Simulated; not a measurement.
AlP: electrons, doping and thermopower

Plane-wave DFT, PBEsol, scalar-relativistic PAW potentials, cutoff 420 eV, no spin-orbit coupling; no spin polarisation. AlP in space group P6_3mc, the wurtzite form, not the usual zinc blende. Boltzmann transport at 300 K in rigid bands with one relaxation time, bands interpolated from the k mesh 12×12×4; values are means over x, y, z.

```tsv
electrons (cm⁻³)	size of S (μV/K)	σ/τ (Ω⁻¹ m⁻¹ s⁻¹)
10^18	513.9	8.68e+16
10^19	?	8.66e+17
10^20	151.3	8.52e+18
10^21	60.7	7.44e+19
```

Question: Take the lowest doping as non-degenerate: get the effective density of states and the masses, and predict the missing S.

Answer: For parabolic bands and one τ, |S| = (k_B/e)(5/2 − η) with k_B/e = 86.17 μV/K and n = N e^η. The first row gives η = -3.46, N = 3.19×10¹⁹ cm⁻³ and, from N = 2.509×10¹⁹ cm⁻³ × m_d^(3/2), a density-of-states mass of 1.17 mₑ (all valleys and bands together). σ/τ = ne²/m_c gives a conductivity mass of 0.32 mₑ; m_d is 3.6 times m_c, the sign of several valleys, several bands or anisotropy. A decade of doping costs (k_B/e) ln 10 = 198.4 μV/K, which predicts 316 μV/K; the run gave 318.7. There η is about -1.2, where Fermi statistics begin to count, but their first corrections to η and to the mean carrier energy nearly cancel, so the rule still holds. At 10^21 cm⁻³ the rule would give -81 μV/K against 60.7: the gas is degenerate there. Scattering that depends on energy changes the 5/2, and whether such doping can be reached wasn't computed.

Cost: about 3.2 core-minutes for the runs cited, on AMD EPYC 7R43 (Zen 3) (shared hosts).